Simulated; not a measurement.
**TiRh: further runs on the relaxed cell**

Aim: for TiRh, compare with the cell as listed and measure the bulk modulus from energies at several volumes.

Program: an electronic-structure code. Level of theory: DFT PBE, scalar-relativistic, plane waves, PAW. These are calculated values, not measurements.

## 1. Starting point

It takes space group P4/mmm (No. 123, tetragonal). The conventional cell has a = 2.966 Å, b = 2.966 Å, c = 3.407 Å, α = 90.00°, β = 90.00°, γ = 90.00°. Ti (site symmetry 4/mmm) has 8 Rh at 2.70 Å and 4 Ti at 2.97 Å as nearest neighbours. Around Rh (site symmetry 4/mmm) lie 8 Ti at 2.70 Å and 4 Rh at 2.97 Å.

Coordinates:

```
CELL_PARAMETERS angstrom
2.96601 0.00000 0.00000
0.00000 2.96601 0.00000
0.00000 0.00000 3.40660
ATOMIC_POSITIONS crystal
Ti 0.50000 0.50000 0.50000
Rh 0.00000 0.00000 0.00000
```

It is the result of an earlier relaxation at this level (volume 14.98 Å³/atom; gap on the mesh: none (metal)).

## 2. The cell as listed, for comparison

Input file input.yaml:

```yaml
crystal:
  lattice:
    - [2.988, 0.0, 0.0]
    - [0.0, 2.988, 0.0]
    - [0.0, 0.0, 3.35]
  atoms:
    - { symbol: Ti, position: [0.5, 0.5, 0.5] }
    - { symbol: Rh, position: [0.0, 0.0, 0.0] }
basis:
  ecutwfc: 420
kpoints:
  mp_grid: { grid: [14, 14, 12] }
hamiltonian:
  xc: pbe
scf:
  occupations: { method: gaussian, width: 0.1 }
output:
  forces: true
  stress: true
  eigenvalues: true
  populations: true
```

On the command line:

```
> dft run input.yaml --threads 1 --pin off --max-ram 2560MiB --backend cpu --events-out ev --progress --plain --runs-dir out
```

Output (excerpt; [...] marks lines left out):

```text
[...]
SCF converged after 6 iterations
Free energy (F): -8904.037537 eV
[...]
E sigma→0 (E₀):  -8904.029907 eV
Entropy (-TS):   -0.015260 eV (-7.630 meV/atom)
Fermi energy:    18.493220 eV
[...]
--- Forces (eV/Å), atoms counted from 1 ---
  atom   1  Ti     0.00000000     0.00000000     0.00000000
  atom   2  Rh     0.00000000     0.00000000     0.00000000
[...]
--- Stress (GPa, compression-positive) ---
       -0.081080       0.000000       0.000000
        0.000000      -0.081080       0.000000
        0.000000       0.000000       1.603449
  P = ⅓ Tr σ = 0.4804 GPa (4.804 kbar)
--- Band table (eV; the first three rows and the last of 252) ---
  k-point 0: bands = ["-60.3760", "-38.9738", "-28.2490", "-28.2220", "-28.2220", "-15.1748", "-15.0716", "-15.0716", "11.0540", "13.2900", "13.4160", "16.0383", "16.0383", "16.7065", "18.7936", "19.6904", "20.9861", "21.0835", "21.0835"]
[...]
--- Löwdin populations: 2 sites ---
  site symbol       q [e]
     0     Ti     11.6356
     1     Rh     17.1289
  spilling = 0.008121 (of n_electrons = 29.000000)
```

Wall time 6.3 s (1 thread of Intel Xeon Platinum 8488C (Sapphire Rapids), shared host); peak memory 0.49 GiB.

By site:

```csv
atom,Löwdin electrons
Ti1,11.64
Rh2,17.13
```

The Löwdin counts miss 0.24 of the 29 electrons, which the atomic orbitals do not span, so they are no charges.

## 3. Volume × 0.97

Edit input.yaml of step 2 so:

```diff
@@ -2,5 +2,5 @@
   lattice:
-    - [2.988, 0.0, 0.0]
-    - [0.0, 2.988, 0.0]
-    - [0.0, 0.0, 3.35]
+    - [2.9360472068, 0.0, 0.0]
+    - [0.0, 2.9360472068, 0.0]
+    - [0.0, 0.0, 3.3721846528]
   atoms:
@@ -20,2 +20,6 @@
   eigenvalues: true
-  populations: true
+relax:
+  adjacent_minimum: "off"
+  f_tol: 0.01
+  max_steps: 30
+  cell: { stress_tol: 0.1, fix: [volume] }
```

On the command line:

```
> dft run input.yaml --threads 1 --pin off --max-ram 2560MiB --backend cpu --events-out ev --progress --plain --runs-dir out
```

Output (excerpt; [...] marks lines left out):

```text
Warning: RAYON_NUM_THREADS=1 ignored (pool sized by the plan → 1); use --threads N
[...]
Pseudopotentials: kind: paw
Pseudopotential: Ti, paw, valence charge 12, recommended cutoff 420 eV (normal), Ti.paw
Pseudopotential: Rh, paw, valence charge 17, recommended cutoff 420 eV (normal), Rh.paw
Functional definition: PBE
[...]
Crystal: 2 atoms, lattice volume = 29.069 Å³
Basis set: ecut = 420 eV, 575 PW (Γ), exchange–correlation on 40×40×48 points (8 copies of the dense FFT grid, shifted against one another)
Bands: 19, of which v1, the nominal top of the filled ones, is band 15 counted from 1 (14 counted from 0)
Symmetry: 16 space group operations
Space group: P4/mmm (ITA 123), of the structure as read, at distance tolerance 3.1e-5 Å
k-points: 252 of 2352
[...]
SCF iter   1: F=—  HF=-8904.023378 eV  |F-HF|=—  |Δ(HF+E_count)|=         —  Δρ=4.42e-3  dr2=1.43e-3  ethr=1.77e-3  ⟨swp⟩=4.2  Hψ=18624  notcnv=0
[...]
  atom   1  Ti    -0.00000000    -0.00000000     0.00000000
  atom   2  Rh     0.00000000     0.00000000     0.00000000
[...]
--- Stress (GPa, compression-positive) ---
        6.140235      -0.000000       0.000000
       -0.000000       6.140235      -0.000000
        0.000000      -0.000000       6.229229
  P = ⅓ Tr σ = 6.1699 GPa (61.699 kbar)
--- Band table (eV; the first three rows and the last of 252) ---
  k-point 0: bands = ["-59.8089", "-38.2769", "-27.6939", "-27.6422", "-27.6422", "-14.4895", "-14.3556", "-14.3556", "11.5688", "13.7082", "13.8748", "16.5857", "16.5857", "17.4106", "19.3176", "20.4058", "21.7375", "21.8522", "21.8522"]
[...]
--- Relaxed structure (1 steps of the walk, 1 accepted, 1 SCFs on fresh bases) ---
  F+E_penalty+E_count = -8904.02374404 eV   max|allowed force component| = 1.715e-28 eV/Å   (the final SCF, on the basis selected at the relaxed cell)
  cell:  # Å, volume = 29.0695 Å³
    - [2.9360472068, 0.0, 0.0]
    - [0.0, 2.9360472068, 0.0]
    - [0.0, 0.0, 3.3721846528]
  atoms:
    - { symbol: Ti, position: [0.5, 0.5, 0.5000000000000001] }
    - { symbol: Rh, position: [0.0, 0.0, 0.0] }
```

It took 12 s on 1 thread of Intel Xeon Platinum 8488C (Sapphire Rapids), shared host; peak memory 0.51 GiB.

The steps of the relaxation:

```csv
step,energy from step 1 (eV/cell),largest force component (eV/Å),pressure (GPa),volume (Å³)
1,0.0000,0.0000,6.17,29.07
2,0.0000,0.0000,6.17,29.07
```

Step 1 is the start. Step 2 repeats the geometry before it on a plane-wave basis chosen anew for that cell, so its energy need not be comparable with the rows above.

|  | before | after | change |
| --- | --- | --- | --- |
| a (Å) | 2.936 | 2.936 | 0.0 % |
| b (Å) | 2.936 | 2.936 | 0.0 % |
| c (Å) | 3.372 | 3.372 | 0.0 % |
| volume (Å³/atom) | 14.53 | 14.53 | 0.0 % |
| shortest distance (Å) | 2.675 | 2.675 | 0.0 % |
| space group (0.01 Å) | P4/mmm | P4/mmm | same |

Forces and stress were held to the start's 16 operations: a distortion of lower symmetry was not tested.

## 4. Point at V/V0 = 1.03

Edit input.yaml of step 3 so:

```diff
@@ -2,5 +2,5 @@
   lattice:
-    - [2.9360472068, 0.0, 0.0]
-    - [0.0, 2.9360472068, 0.0]
-    - [0.0, 0.0, 3.3721846528]
+    - [2.9953772767, 0.0, 0.0]
+    - [0.0, 2.9953772767, 0.0]
+    - [0.0, 0.0, 3.4403279546]
   atoms:
```

On the command line:

```
> dft run input.yaml --threads 1 --pin off --max-ram 2560MiB --backend cpu --events-out ev --progress --plain --runs-dir out
```

Output (excerpt; [...] marks lines left out):

```text
[...]
relax step   2: F+E_penalty+E_count = -8904.02537899 eV  Δ(F+E_penalty+E_count) = -4.002e-10 eV  max|allowed force component| = 1.262e-29 eV/Å  Δτ_max = 0.0000 Å  P = -5.256 GPa  Ω = 30.868 Å³  fix = [volume]  reactions: volume -5.256 GPa  stress off target by 2.48e-2 GPa on what of the [...]
SCF converged after 7 iterations
Free energy (F): -8904.025379 eV
[...]
E sigma→0 (E₀):  -8904.017358 eV
Entropy (-TS):   -0.016042 eV (-8.021 meV/atom)
Fermi energy:    17.744577 eV
[...]
--- Forces (eV/Å), atoms counted from 1 ---
  atom   1  Ti     0.00000000     0.00000000     0.00000000
  atom   2  Rh     0.00000000     0.00000000     0.00000000
[...]
--- Stress (GPa, compression-positive) ---
       -5.243372       0.000000       0.000000
        0.000000      -5.243372       0.000000
        0.000000       0.000000      -5.280591
  P = ⅓ Tr σ = -5.2558 GPa (-52.558 kbar)
--- Band table (eV; the first three rows and the last of 252) ---
  k-point 0: bands = ["-61.0017", "-39.7242", "-28.8746", "-28.8408", "-28.8408", "-15.9289", "-15.8175", "-15.8175", "10.5052", "12.8011", "12.9530", "15.4277", "15.4277", "16.1796", "17.9701", "18.9617", "20.1819", "20.2828", "20.2828"]
[...]
--- Relaxed structure (1 steps of the walk, 1 accepted, 1 SCFs on fresh bases) ---
  F+E_penalty+E_count = -8904.02537899 eV   max|allowed force component| = 1.262e-29 eV/Å   (the final SCF, on the basis selected at the relaxed cell)
  cell:  # Å, volume = 30.8676 Å³
    - [2.9953772767, 0.0, 0.0]
    - [0.0, 2.9953772767, 0.0]
    - [0.0, 0.0, 3.4403279546]
  atoms:
    - { symbol: Ti, position: [0.49999999999999994, 0.49999999999999994, 0.49999999999999994] }
    - { symbol: Rh, position: [0.0, 0.0, 0.0] }
```

It took 13 s on 1 thread of Intel Xeon Platinum 8488C (Sapphire Rapids), shared host; peak memory 0.52 GiB.

## 5. Volume × 0.94

Edit input.yaml of step 4 so:

```diff
@@ -2,5 +2,5 @@
   lattice:
-    - [2.9953772767, 0.0, 0.0]
-    - [0.0, 2.9953772767, 0.0]
-    - [0.0, 0.0, 3.4403279546]
+    - [2.9054611575, 0.0, 0.0]
+    - [0.0, 2.9054611575, 0.0]
+    - [0.0, 0.0, 3.3370551747]
   atoms:
```

On the command line:

```
> dft run input.yaml --threads 1 --pin off --max-ram 2560MiB --backend cpu --events-out ev --progress --plain --runs-dir out
```

Output (excerpt; [...] marks lines left out):

```text
Warning: RAYON_NUM_THREADS=1 ignored (pool sized by the plan → 1); use --threads N
[...]
Pseudopotentials: kind: paw
Pseudopotential: Ti, paw, valence charge 12, recommended cutoff 420 eV (normal), Ti.paw
Pseudopotential: Rh, paw, valence charge 17, recommended cutoff 420 eV (normal), Rh.paw
Functional definition: PBE
[...]
Crystal: 2 atoms, lattice volume = 28.170 Å³
Basis set: ecut = 420 eV, 543 PW (Γ), exchange–correlation on 40×40×48 points (8 copies of the dense FFT grid, shifted against one another)
Bands: 19, of which v1, the nominal top of the filled ones, is band 15 counted from 1 (14 counted from 0)
Symmetry: 16 space group operations
Space group: P4/mmm (ITA 123), of the structure as read, at distance tolerance 3.0e-5 Å
k-points: 252 of 2352
[...]
SCF iter   1: F=—  HF=-8903.968966 eV  |F-HF|=—  |Δ(HF+E_count)|=         —  Δρ=4.74e-3  dr2=1.73e-3  ethr=1.77e-3  ⟨swp⟩=4.2  Hψ=18619  notcnv=0
[...]
  atom   2  Rh    -0.00000000     0.00000000     0.00000000
[...]
--- Stress (GPa, compression-positive) ---
       13.404175      -0.000000       0.000000
       -0.000000      13.404175      -0.000000
        0.000000      -0.000000      13.525405
  P = ⅓ Tr σ = 13.4446 GPa (134.446 kbar)
--- Band table (eV; the first three rows and the last of 252) ---
  k-point 0: bands = ["-59.1574", "-37.4898", "-27.0501", "-26.9870", "-26.9870", "-13.7063", "-13.5591", "-13.5591", "12.1587", "14.2002", "14.3751", "17.2169", "17.2169", "18.0829", "20.0512", "21.1937", "22.5867", "22.7095", "22.7095"]
[...]
--- Relaxed structure (1 steps of the walk, 1 accepted, 1 SCFs on fresh bases) ---
  F+E_penalty+E_count = -8903.96926669 eV   max|allowed force component| = 5.443e-29 eV/Å   (the final SCF, on the basis selected at the relaxed cell)
  cell:  # Å, volume = 28.1704 Å³
    - [2.9054611575, 0.0, 0.0]
    - [0.0, 2.9054611575, 0.0]
    - [0.0, 0.0, 3.3370551747]
  atoms:
    - { symbol: Ti, position: [0.49999999999999994, 0.49999999999999994, 0.5] }
    - { symbol: Rh, position: [0.0, 0.0, 0.0] }
```

It took 15 s on 1 thread of Intel Xeon Platinum 8488C (Sapphire Rapids), shared host; peak memory 0.51 GiB.

Relaxation path:

```csv
step,energy from step 1 (eV/cell),largest force component (eV/Å),pressure (GPa),volume (Å³)
1,0.0000,0.0000,13.44,28.17
2,0.0000,0.0000,13.44,28.17
```

Step 1 is the start. Step 2 repeats the geometry before it on a plane-wave basis chosen anew for that cell, so its energy need not be comparable with the rows above.

|  | before | after | change |
| --- | --- | --- | --- |
| a (Å) | 2.905 | 2.905 | 0.0 % |
| b (Å) | 2.905 | 2.905 | 0.0 % |
| c (Å) | 3.337 | 3.337 | 0.0 % |
| volume (Å³/atom) | 14.09 | 14.09 | 0.0 % |
| shortest distance (Å) | 2.647 | 2.647 | 0.0 % |
| space group (0.01 Å) | P4/mmm | P4/mmm | same |

Forces and stress were held to the start's 16 operations: a distortion of lower symmetry was not tested.

[end of part 1 of 2]
